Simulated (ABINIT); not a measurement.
# NbTe2 (P1) in ABINIT: single point with PBE+D3

Aim: the single point of NbTe2 with PBE+D3.

Program: ABINIT 10.8.3 (patched build). These are calculated values, not measurements. Logs are shortened: lines on timing, memory, paths and dates and some standing lists are left out, and cuts for length are marked. The log counts tension as positive stress, the text compression.

### 1 The cell of the first run

The typed cell holds 3 atoms: a = 3.720 Å, b = 3.720 Å, c = 7.148 Å, α = 90.00°, β = 90.00°, γ = 120.00°.

The cell comes from a database or a generator and needn't be the stable form of this composition.

### 2 Single point, PBE+D3 (atoms moved at random)

run.abi

```
pp_dirpath "./"
pseudos "Te.GGA_PBE-JTH.xml, Nb.GGA_PBE-JTH.xml"

acell 3.7204640793 3.7204640792 7.1482664684 Angstrom
rprim
     1.0000000000     0.0000000000     0.0000000000
    -0.5000000000     0.8660254038     0.0000000000
     0.0000000000     0.0000000000     1.0000000000
ntypat 2
znucl 52 41
natom 3
typat 1 1 2
xcart
    -0.0273949595     4.0847757843     3.3145772348
     3.5180077640     2.2127900945     9.9266707645
     0.1004681052    -0.1647001080     0.0358509377
chkprim 0
chksymtnons 0
tolsym 1.0e-6

ecut 22.5
pawecutdg 44.5

kptopt 1
ngkpt 6 6 3
nshiftk 1
shiftk 0.0 0.0 0.0

ixc 11
vdw_xc 6

nband 17
occopt 3
tsmear 0.05 eV

nstep 100
tolvrs 1.0e-9

iomode 3
prtwf 0
prtden 0
prteig 0
prtebands 0
enunit 1
```

Potentials or basis: JTH PAW PBE v2.0.

Command:

```sh
> abinit run.abi > log 2>&1
```

run.abo:

```text
.Version 10.8.3 of ABINIT
 Symmetries : space group P1 (#  1); Bravais aP (primitive triclinic)
================================================================================
 Values of the parameters that define the memory need of the present run
     intxc =       0    ionmov =       0      iscf =      17    lmnmax =      18
     lnmax =       6     mgfft =      60  mpssoang =       3    mqgrid =    4057
     natom =       3  nloc_mem =       2    nspden =       1   nspinor =       1
    nsppol =       1      nsym =       1    n1xccc =       1    ntypat =       2
    occopt =       3   xclevel =       2
       mpw =        2959          nfft =       61440          nkpt =          56
 PAW method is used; the additional fine FFT grid is defined by:
   mgfftf=        90    nfftf =    182250
================================================================================
================================================================================

--------------------------------------------------------------------------------
------------- Echo of variables that govern the present computation ------------
--------------------------------------------------------------------------------
 -outvars: echo values of preprocessed input variables --------
            acell      7.0306581712E+00  7.0306581710E+00  1.3508265900E+01 Bohr
              amu      1.27600000E+02  9.29063800E+01
          chkprim           0
      chksymtnons           0
             ecut      2.25000000E+01 Hartree
           enunit           1
                       outvar_i_n : Printing only first  50 k-points.
              ixc          11
                       outvar_i_n : Printing only first  50 k-points.
         kptrlatt        6    0    0      0    6    0      0    0    3
          kptrlen      4.05247977E+01
            natom           3
            nband          17
            ngfft          32      32      60
          ngfftdg          45      45      90
             nkpt          56
            nstep         100
             nsym           1
           ntypat           2
                       prtocc : prtvol=0, do not print more k-points.
           occopt           3
        pawecutdg      4.45000000E+01 Hartree
         pawxcdev           0
           prtden           0
        prtebands           0
           prteig           0
            prtwf           0
            rprim      1.0000000000E+00  0.0000000000E+00  0.0000000000E+00
                      -5.0000000000E-01  8.6602540380E-01  0.0000000000E+00
                       0.0000000000E+00  0.0000000000E+00  1.0000000000E+00
          spgroup           1
           tolsym      1.00000000E-06
           tolvrs      1.00000000E-09
           tsmear      1.83746611E-03 Hartree
            typat      1  1  2
           useylm           1
           vdw_xc           6
                       outvars : Printing only first  50 k-points.
           xangst     -1.4496788251E-02  2.1615702552E+00  1.7539987352E+00
                       1.8616495352E+00  1.1709580897E+00  5.2529679451E+00
                       5.3165431658E-02 -8.7155543728E-02  1.8971499207E-02
            xcart     -2.7394959500E-02  4.0847757843E+00  3.3145772348E+00
                       3.5180077640E+00  2.2127900945E+00  9.9266707645E+00
                       1.0046810520E-01 -1.6470010800E-01  3.5850937700E-02
             xred      3.3154099977E-01  6.7087499954E-01  2.4537399984E-01
                       6.8209299954E-01  3.6342399975E-01  7.3485899950E-01
                       7.6500000162E-04 -2.7049999979E-02  2.6540000000E-03
            znucl       52.00000   41.00000

================================================================================

 chkinp: Checking input parameters for consistency.

================================================================================
== DATASET  1 ==================================================================

--- !DatasetInfo
iteration_state: {dtset: 1, }
dimensions: {natom: 3, nkpt: 56, mband: 17, nsppol: 1, nspinor: 1, nspden: 1, mpw: 2959, }
cutoff_energies: {ecut:  22.5, pawecutdg:  44.5, }
electrons: {nelect:   2.50000000E+01, charge:   0.00000000E+00, occopt:   3.00000000E+00, tsmear:   1.83746611E-03, }
meta: {optdriver: 0, ionmov: 0, optcell: 0, iscf: 17, paral_kgb: 0, }
...

 Exchange-correlation functional for the present dataset will be:
  GGA: Perdew-Burke-Ernzerhof functional - ixc=11
  J.P.Perdew, K.Burke, M.Ernzerhof, PRL 77, 3865 (1996)

 Real(R)+Recip(G) space primitive vectors, cartesian coordinates (Bohr,Bohr^-1):
 R(1)=  7.0306582  0.0000000  0.0000000  G(1)=  0.1422342  0.0821190  0.0000000
 R(2)= -3.5153291  6.0887286  0.0000000  G(2)=  0.0000000  0.1642379  0.0000000
[... 69 lines left out ...]
- [  7.0306582,   0.0000000,   0.0000000, ]
- [ -3.5153291,   6.0887286,   0.0000000, ]
- [  0.0000000,   0.0000000,  13.5082659, ]
lattice_lengths: [   7.03066,    7.03066,   13.50827, ]
lattice_angles: [ 90.000,  90.000, 120.000, ] # degrees, (23, 13, 12)
lattice_volume:   5.7825873E+02
convergence: {deltae: -3.104E-11, res2:  2.007E-10, residm:  1.320E-07, diffor: null, }
etotal    :  -7.42489751E+01
entropy   :   0.00000000E+00
fermie    :  -9.48966208E-02
cartesian_stress_tensor: # hartree/bohr^3
- [  3.59011568E-05,   1.90467598E-05,  -3.39532199E-05, ]
- [  1.90467598E-05,   4.48021979E-05,  -2.79687336E-05, ]
- [ -3.39532199E-05,  -2.79687336E-05,   1.80412770E-05, ]
pressure_GPa:  -9.6839E-01
xred      :
- [  3.3154E-01,   6.7087E-01,   2.4537E-01, Te]
- [  6.8209E-01,   3.6342E-01,   7.3486E-01, Te]
- [  7.6500E-04,  -2.7050E-02,   2.6540E-03, Nb]
cartesian_forces: # hartree/bohr
- [  7.10808845E-03,  -6.02991530E-03,   1.70377880E-02, ]
- [  1.02348128E-03,  -1.02241589E-02,   9.58103852E-03, ]
- [ -8.13156973E-03,   1.62540743E-02,  -2.66188265E-02, ]
force_length_stats: {min:   1.40491010E-02, max:   3.22316503E-02, mean:   2.19005476E-02, }
...

 Integrated electronic density in atomic spheres:
 ------------------------------------------------
 Atom  Sphere_radius  Integrated_density
    1        2.31107          3.18100993
    2        2.31107          3.13400934
    3        2.22094         10.08393363

================================================================================

 ----iterations are completed or convergence reached----

 Mean square residual over all n,k,spin=   26.696E-11; max=  13.198E-08
 reduced coordinates (array xred) for    3 atoms
       0.331540999770      0.670874999539      0.245373999836
       0.682092999539      0.363423999754      0.734858999503
       0.000765000002     -0.027049999979      0.002654000000
 rms dE/dt=  1.5960E-01; max dE/dt=  3.5950E-01; dE/dt below (all hartree)
    1      -0.049977296776      0.061706091037     -0.230225443710
    2      -0.007198503642      0.065854305642     -0.129497688593
    3       0.057167530543     -0.127547486723      0.359499714136

 cartesian coordinates (angstrom) at end:
    1     -0.01449678825118     2.16157025523355     1.75399873524411
    2      1.86164953522565     1.17095808972690     5.25296794514679
    3      0.05316543165838    -0.08715554372774     0.01897149920747

 cartesian forces (hartree/bohr) at end:
    1      0.00710808845125    -0.00602991530200     0.01703778802452
    2      0.00102348127893    -0.01022415894908     0.00958103851565
    3     -0.00813156973018     0.01625407425108    -0.02661882654017
 frms,max,avg= 1.3389165E-02 2.6618827E-02   3.921E-07 -4.804E-07  5.513E-06 h/b

 cartesian forces (eV/Angstrom) at end:
    1      0.36551260421567    -0.31007071174634     0.87611828603851
    2      0.05262952342169    -0.52574739172463     0.49267680937904
    3     -0.41814212763736     0.83581810347097    -1.36879509541755
 frms,max,avg= 6.8849852E-01 1.3687951E+00   2.016E-05 -2.470E-05  2.835E-04 e/A
 length scales=  7.030658171155  7.030658170966 13.508265900286 bohr
              =  3.720464079300  3.720464079200  7.148266468400 angstroms
 Fermi (or HOMO) energy (eV) =  -2.58227   Average Vxc (eV)=  -9.82364
 Eigenvalues (   eV  ) for nkpt=  56  k points:
 kpt#   1, nband= 17, wtk=  0.00926, kpt=  0.0000  0.0000  0.0000 (reduced coord)
 -58.06840  -34.12889  -34.11677  -34.09257  -15.15026  -14.02770   -8.01446   -4.84235
  -4.79350   -3.51148   -2.94457   -2.75355   -2.69104   -1.47971   -1.44421    0.74707
   0.76229
 prteigrs : prtvol=0 or 1, do not print more k-points.

--- !EnergyTerms
iteration_state     : {dtset: 1, }
comment             : Components of total free energy in Hartree
kinetic             :  1.79301312030770E+01
hartree             :  2.46242336050522E+01
xc                  : -1.47116809609074E+01
Ewald energy        : -4.73168891372420E+01
psp_core            :  1.02025500235592E+01
local_psp           : -7.69035669585384E+01
PAW spherical_terms :  1.19616982976755E+01
VdWaals_dft_d       : -3.47202004487281E-02
internal            : -7.42482441277726E+01
'-kT*entropy'       : -7.34241176878968E-04
total_energy        : -7.42489783689495E+01
total_energy_eV     : -2.02041762876697E+03
...

--- !EnergyTermsDC
iteration_state     : {dtset: 1, }
comment             : '"Double-counting" decomposition of free energy'
band_energy         : -1.63524144167152E+01
Ewald energy        : -4.73168891372420E+01
psp_core            :  1.02025500235592E+01
xc_dc               : -2.55652856938681E+01
PAW spherical_terms :  4.81851856141863E+00
VdWaals_dft_d       : -3.47202004487281E-02
internal            : -7.42482408632962E+01
'-kT*entropy'       : -7.34241176878968E-04
total_energy_dc     : -7.42489751044731E+01
total_energy_dc_eV  : -2.02041753993605E+03
...

--- !EnergyTermsWithPAWCore
iteration_state     : {dtset: 1, }
comment             : 'Components of total free energy, including PAW core contributions'
Total energy        : -1.74092549350315E+04
Total energy DC     : -1.74092549317671E+04
Total energy (eV)   : -4.73729960291894E+05
Total energy DC (eV): -4.73729960203063E+05
...

 Cartesian components of stress tensor (hartree/bohr^3)
  sigma(1 1)=  3.59011568E-05  sigma(3 2)= -2.79687336E-05
  sigma(2 2)=  4.48021979E-05  sigma(3 1)= -3.39532199E-05
  sigma(3 3)=  1.80412770E-05  sigma(2 1)=  1.90467598E-05

-Cartesian components of stress tensor (GPa)         [Pressure= -9.6839E-01 GPa]
- sigma(1 1)=  1.05624850E+00  sigma(3 2)= -8.22868553E-01
- sigma(2 2)=  1.31812617E+00  sigma(3 1)= -9.98938219E-01
- sigma(3 3)=  5.30792695E-01  sigma(2 1)=  5.60375019E-01

== END DATASET(S) ==============================================================
================================================================================

 -outvars: echo values of variables after computation  --------
            acell      7.0306581712E+00  7.0306581710E+00  1.3508265900E+01 Bohr
           etotal     -7.4248975104E+01
            fcart      7.1080884512E-03 -6.0299153020E-03  1.7037788025E-02
                       1.0234812789E-03 -1.0224158949E-02  9.5810385156E-03
                      -8.1315697302E-03  1.6254074251E-02 -2.6618826540E-02
            rprim      1.0000000000E+00  0.0000000000E+00  0.0000000000E+00
                      -5.0000000000E-01  8.6602540380E-01  0.0000000000E+00
                       0.0000000000E+00  0.0000000000E+00  1.0000000000E+00
           strten      3.5901156825E-05  4.4802197879E-05  1.8041277019E-05
                      -2.7968733643E-05 -3.3953219945E-05  1.9046759758E-05
           xangst     -1.4496788251E-02  2.1615702552E+00  1.7539987352E+00
                       1.8616495352E+00  1.1709580897E+00  5.2529679451E+00
                       5.3165431658E-02 -8.7155543728E-02  1.8971499207E-02
             xred      3.3154099977E-01  6.7087499954E-01  2.4537399984E-01
                       6.8209299954E-01  3.6342399975E-01  7.3485899950E-01
                       7.6500000162E-04 -2.7049999979E-02  2.6540000000E-03
 Calculation completed.
```

Wall time 1.8 min (1 thread of Arm Neoverse V1, shared host); peak memory 0.22 GiB.

What came out:

| Quantity | Value |
| --- | --- |
| Free energy | -2020.4175 eV |
| Pressure | -1.0 GPa |
| Largest force | 1.657 eV/Å |
| Band gap on the k mesh | none (metal or under the smearing width) |
| Valence electrons inside the program's atomic spheres | Te 3.18, 3.13; Nb 10.08 |

Forces on the atoms (eV/Å):
```
Te   0.366 -0.310  0.876
Te   0.053 -0.526  0.493
Nb  -0.418  0.836 -1.369
```

Caveat: pairwise dispersion overbinds metals, which lowers pressure and volume. Spin-orbit coupling is left out, which matters for the levels of Te.
